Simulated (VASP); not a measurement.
# CsCaBr3 in VASP: one cell, several levels of theory, part 2 of 2

VASP 6.6.1, plane waves, PAW. The steps go on from the part before.

### Step 3. r2SCAN

INCAR reads:

```
ENCUT = 520.000000
SIGMA = 0.010000
EDIFF = 1.00e-07
ALGO = Normal
METAGGA = R2SCAN
PREC = Accurate
IBRION = -1
ISIF = 2
ISMEAR = 0
NBANDS = 28
NELM = 120
NSW = 0
LASPH = .TRUE.
LCHARG = .FALSE.
LWAVE = .FALSE.
LREAL = .FALSE.
```

KPOINTS reads:

```
KPOINTS created by Atomic Simulation Environment
0
Gamma
4 4 4
0 0 0
```

KPOINTS_OPT reads:

```
special points
4
Reciprocal
0.0000000000 0.0000000000 0.0000000000 1
0.0000000000 0.5000000000 0.0000000000 1
0.5000000000 0.5000000000 0.0000000000 1
0.5000000000 0.5000000000 0.5000000000 1
```

POSCAR reads:

```
Cs Ca Br
 1.0000000000000000
     6.0296242820000003    0.0000000000000000    0.0000000000000000
     0.0000000000000000    6.0296242820000003    0.0000000000000000
     0.0000000000000000    0.0000000000000000    6.0296242820000003
 Cs  Ca  Br
   1   1   3
Cartesian
  0.0000000000000000  0.0000000000000000  0.0000000000000000
  3.0148121410000002  3.0148121410000002  3.0148121410000002
  3.0148121410000002  0.0000000000000000  3.0148121410000002
  0.0000000000000000  3.0148121410000002  3.0148121410000002
  3.0148121410000002  3.0148121410000002  0.0000000000000000
```

Run with:

```
$ mpirun -np 1 vasp_std
```

Printed to the terminal (iteration lines stand in OSZICAR):

```text
POSCAR found type information on POSCAR CsCaBr
 POSCAR found :  3 types and       5 ions
 -----------------------------------------------------------------------------
|                                                                             |
|                                                                             |
|     You enforced a specific xc type in the INCAR file but a different       |
|     I HOPE YOU KNOW WHAT YOU ARE DOING!                                     |
|                                                                             |
 -----------------------------------------------------------------------------

 LDA part: xc-table for (None), standard interpolation
 POSCAR, INCAR and KPOINTS ok, starting setup
 FFT: planning ... GRIDC
 FFT: planning ... GRID_SOFT
 FFT: planning ... GRID
 WAVECAR not read
 entering main loop
 Start KPOINTS_OPT (optional k-point list driver)
k-point batch [1-4\4]
```

OSZICAR:

```text
N       E                     dE             d eps       ncg     rms          rms(c)
DAV:   1     0.245127278913E+03    0.24513E+03   -0.17100E+04   568   0.122E+03
DAV:   2    -0.609362703131E+02   -0.30606E+03   -0.30010E+03   772   0.265E+02
DAV:   3    -0.896717117240E+02   -0.28735E+02   -0.28640E+02   768   0.770E+01
DAV:   4    -0.909334407677E+02   -0.12617E+01   -0.12552E+01   992   0.129E+01
DAV:   5    -0.909565962803E+02   -0.23156E-01   -0.23151E-01   788   0.117E+00    0.418E+00
DAV:   6    -0.828230788109E+02    0.81335E+01   -0.21948E+00   848   0.927E+00    0.317E+00
DAV:   7    -0.827940975934E+02    0.28981E-01   -0.99544E-01   804   0.377E+00    0.114E+00
DAV:   8    -0.827917702352E+02    0.23274E-02   -0.78897E-02   700   0.114E+00    0.618E-01
DAV:   9    -0.828024727952E+02   -0.10703E-01   -0.20264E-02   660   0.894E-01    0.171E-01
DAV:  10    -0.828030457340E+02   -0.57294E-03   -0.67793E-04   828   0.148E-01    0.509E-02
DAV:  11    -0.828033353676E+02   -0.28963E-03   -0.48836E-04   640   0.134E-01    0.111E-02
DAV:  12    -0.828033407212E+02   -0.53535E-05   -0.15501E-05   876   0.218E-02    0.464E-03
DAV:  13    -0.828033453464E+02   -0.46253E-05   -0.86447E-06   848   0.137E-02    0.201E-03
DAV:  14    -0.828033447097E+02    0.63669E-06   -0.46091E-07   800   0.385E-03    0.688E-04
DAV:  15    -0.828033444718E+02    0.23798E-06   -0.91401E-08   480   0.164E-03    0.238E-04
DAV:  16    -0.828033444983E+02   -0.26522E-07   -0.14582E-08   388   0.607E-04
   1 F= -.82803344E+02 E0= -.82803344E+02  d E =-.295514-109
       N       E                     dE             ncg
DAV:   1     0.170074405173E+03   -0.30486E+04      224
DAV:   2    -0.107022608685E+04   -0.12403E+04      324
DAV:   3    -0.118062506109E+04   -0.11040E+03      324
DAV:   4    -0.118415499252E+04   -0.35299E+01      388
DAV:   5    -0.118425189987E+04   -0.96907E-01      320
DAV:   6    -0.118425374906E+04   -0.18492E-02      324
DAV:   7    -0.118425383675E+04   -0.87686E-04      320
DAV:   8    -0.118425384031E+04   -0.35590E-05      320
DAV:   9    -0.118425384034E+04   -0.32447E-07      264
```

Parts of OUTCAR:

```text
k-points           NKPTS =     10   k-points in BZ     NKDIM =     10   number of bands    NBANDS=     28

   NELECT =      40.0000    total number of electrons

   dimension x,y,z NGX =    48 NGY =   48 NGZ =   48
   dimension x,y,z NGXF=    96 NGYF=   96 NGZF=   96

  energy-cutoff  :      520.00
  volume of cell :      219.22
      direct lattice vectors                 reciprocal lattice vectors
     6.029624282  0.000000000  0.000000000     0.165847813  0.000000000  0.000000000
     0.000000000  6.029624282  0.000000000     0.000000000  0.165847813  0.000000000
     0.000000000  0.000000000  6.029624282     0.000000000  0.000000000  0.165847813

 k-points in reciprocal lattice and weights: KPOINTS created by Atomic Simulation Env
   0.00000000  0.00000000  0.00000000       0.016
   0.25000000  0.00000000  0.00000000       0.094
   0.50000000  0.00000000  0.00000000       0.047
   0.25000000  0.25000000  0.00000000       0.188
   0.50000000  0.25000000  0.00000000       0.188
   0.50000000  0.50000000  0.00000000       0.047
   0.25000000  0.25000000  0.25000000       0.125
   0.50000000  0.25000000  0.25000000       0.188
   0.50000000  0.50000000  0.25000000       0.094
   0.50000000  0.50000000  0.50000000       0.016

 E-fermi :  -1.5673

 k-point     1 :       0.0000    0.0000    0.0000
  band No.  band energies     occupation
      1     -42.9188      2.00000
      2     -23.0114      2.00000
      3     -23.0114      2.00000
      4     -23.0114      2.00000
      5     -22.1747      2.00000
      6     -14.8922      2.00000
      7     -14.6721      2.00000
      8     -14.6721      2.00000
      9      -8.5835      2.00000
     10      -8.5835      2.00000
     11      -8.5835      2.00000
     12      -3.2330      2.00000
     13      -3.2330      2.00000
     14      -3.2330      2.00000
     15      -2.1471      2.00000
     16      -2.1471      2.00000
     17      -2.1471      2.00000
     18      -1.9810      2.00000
     19      -1.9810      2.00000
     20      -1.9810      2.00000
     21       2.9811      0.00000
     22       3.5286      0.00000
     23       3.5286      0.00000
     24       3.5286      0.00000
     25       4.3700      0.00000
     26       4.3700      0.00000
     27       4.6159      0.00000
     28       4.7020      0.00000

 k-point     2 :       0.2500    0.0000    0.0000
  band No.  band energies     occupation
      1     -42.9188      2.00000
      2     -23.0147      2.00000
      3     -23.0114      2.00000
      4     -23.0114      2.00000
      5     -22.1743      2.00000
      6     -14.8602      2.00000
      7     -14.6813      2.00000
      8     -14.6714      2.00000
      9      -8.5809      2.00000
     10      -8.5801      2.00000
     11      -8.5801      2.00000
     12      -3.3042      2.00000
     13      -3.1807      2.00000
     14      -3.1807      2.00000
     15      -2.3029      2.00000
     16      -2.2355      2.00000
     17      -2.2355      2.00000
     18      -2.1997      2.00000
     19      -2.0408      2.00000
     20      -2.0408      2.00000
     21       3.5466      0.00000
     22       3.5880      0.00000
     23       3.8830      0.00000
     24       3.8830      0.00000
     25       4.4023      0.00000
     26       4.5896      0.00000
     27       4.9833      0.00000
     28       4.9911      0.00000

 k-point     3 :       0.5000    0.0000    0.0000
  band No.  band energies     occupation
      1     -42.9188      2.00000
      2     -23.0179      2.00000
      3     -23.0114      2.00000
      4     -23.0114      2.00000
      5     -22.1740      2.00000
      6     -14.8242      2.00000
      7     -14.6943      2.00000
      8     -14.6707      2.00000
      9      -8.5783      2.00000
     10      -8.5767      2.00000
     11      -8.5767      2.00000
     12      -3.3732      2.00000
     13      -3.1152      2.00000
     14      -3.1152      2.00000
     15      -2.5786      2.00000
     16      -2.3535      2.00000
     17      -2.3535      2.00000
     18      -2.2503      2.00000
     19      -2.0798      2.00000
     20      -2.0798      2.00000
     21       3.6529      0.00000
     22       4.0842      0.00000
     23       4.3062      0.00000
     24       4.3062      0.00000
     25       4.4126      0.00000
     26       4.7838      0.00000
     27       5.4997      0.00000
     28       5.6514      0.00000

 k-point     4 :       0.2500    0.2500    0.0000
  band No.  band energies     occupation
      1     -42.9188      2.00000
      2     -23.0146      2.00000
      3     -23.0146      2.00000
      4     -23.0114      2.00000
      5     -22.1740      2.00000
      6     -14.8277      2.00000
      7     -14.6837      2.00000
      8     -14.6765      2.00000
      9      -8.5877      2.00000
     10      -8.5777      2.00000
     11      -8.5768      2.00000
     12      -3.4860      2.00000
     13      -3.1175      2.00000
     14      -3.0502      2.00000
     15      -2.6565      2.00000
     16      -2.2835      2.00000
     17      -2.2833      2.00000
     18      -2.1807      2.00000
     19      -2.1508      2.00000
     20      -1.9656      2.00000
     21       3.9168      0.00000
     22       3.9262      0.00000
     23       3.9557      0.00000
     24       4.1416      0.00000
     25       4.6009      0.00000
     26       5.0064      0.00000
     27       5.2950      0.00000
     28       5.3363      0.00000

 k-point     5 :       0.5000    0.2500    0.0000
  band No.  band energies     occupation
      1     -42.9188      2.00000
      2     -23.0179      2.00000
      3     -23.0146      2.00000
      4     -23.0113      2.00000
      5     -22.1737      2.00000
      6     -14.7900      2.00000
      7     -14.6946      2.00000
      8     -14.6780      2.00000
      9      -8.5854      2.00000
     10      -8.5846      2.00000
     11      -8.5734      2.00000
     12      -3.6119      2.00000
     13      -3.0343      2.00000
     14      -2.9771      2.00000
     15      -2.8719      2.00000
     16      -2.3811      2.00000
     17      -2.3658      2.00000
     18      -2.2269      2.00000
     19      -2.2180      2.00000
     20      -1.9081      2.00000
     21       3.9623      0.00000
     22       4.2842      0.00000
     23       4.3126      0.00000
     24       4.4657      0.00000
     25       4.9735      0.00000
     26       5.1851      0.00000
     27       5.7591      0.00000
     28       5.7938      0.00000

[... the tables of k-points 6 to 10 left out ...]

  Total       -3.4004117     -3.4004117     -3.4004117     -0.0000000     -0.0000000      0.0000000
  in kB      -24.8525716    -24.8525716    -24.8525716     -0.0000000     -0.0000000      0.0000000
  external PRESSURE =     -24.8525716 kB  Pullay stress =       0.0000000 kB

 POSITION                                       TOTAL-FORCE (eV/Angst)
 -----------------------------------------------------------------------------------
      0.00000      0.00000      0.00000         0.000000      0.000000      0.000000
      3.01481      3.01481      3.01481         0.000000      0.000000      0.000000
      3.01481      0.00000      3.01481         0.000000      0.000000      0.000000
      0.00000      3.01481      3.01481         0.000000      0.000000      0.000000
      3.01481      3.01481      0.00000         0.000000      0.000000      0.000000
 -----------------------------------------------------------------------------------
    total drift:                                0.000000     -0.000000     -0.000000

  FREE ENERGIE OF THE ION-ELECTRON SYSTEM (eV)
  ---------------------------------------------------
  free  energy   TOTEN  =       -82.8033444983 eV

  energy  without entropy=      -82.8033444983  energy(sigma->0) =      -82.80334450
```

Hardware: 1 MPI rank of Intel Xeon Platinum 8488C, shared host.

The levels at the points of KPOINTS_OPT are read from vasprun.xml.

Band energies at the special points (eV, zero at the top of v, the last band that the electrons fill by count):

```csv
point,v−1,v,c,c+1
Γ,-0.26,-0.26,4.70,5.25
X,-0.36,-0.36,5.38,5.81
M,-0.61,-0.01,6.04,6.04
R,0.00,0.00,6.44,6.44
```

Gap with r2SCAN: 4.70 eV, valence top at R, conduction bottom at Γ. Least direct gap: 4.96 eV. The pressure is -2.49 GPa; the forces vanish within 0.01 eV/Å.

### Step 4. Results

The summary covers parts 1 to 2.

```
 level  gap (eV)  pressure (GPa)  unnamed: gap (eV)  unnamed: pressure (GPa)
   PBE      4.00           -1.90              4.01                   -1.92
r2SCAN      4.70           -2.49              4.71                   -2.52
```

What this shows: The gap spans 4.00 eV (PBE) to 4.70 eV (r2SCAN). Spin-orbit coupling is left out, though the cell holds Cs (Z = 55). At this one volume the pressure spans -2.5 GPa (r2SCAN) to -1.9 GPa (PBE): PBE wants the largest cell and r2SCAN the smallest. The two programs agree on the gap within 0.01 eV, far less than the spread between functionals. Datasets and cutoffs are each program's own.

Wall-clock times with 5 atoms in the input: PBE single point, 1.9 min; r2SCAN single point, 4.3 min. They ran on one MPI rank of Intel Xeon Platinum 8488C. This isn't a like-for-like benchmark. The machines were shared with other jobs.
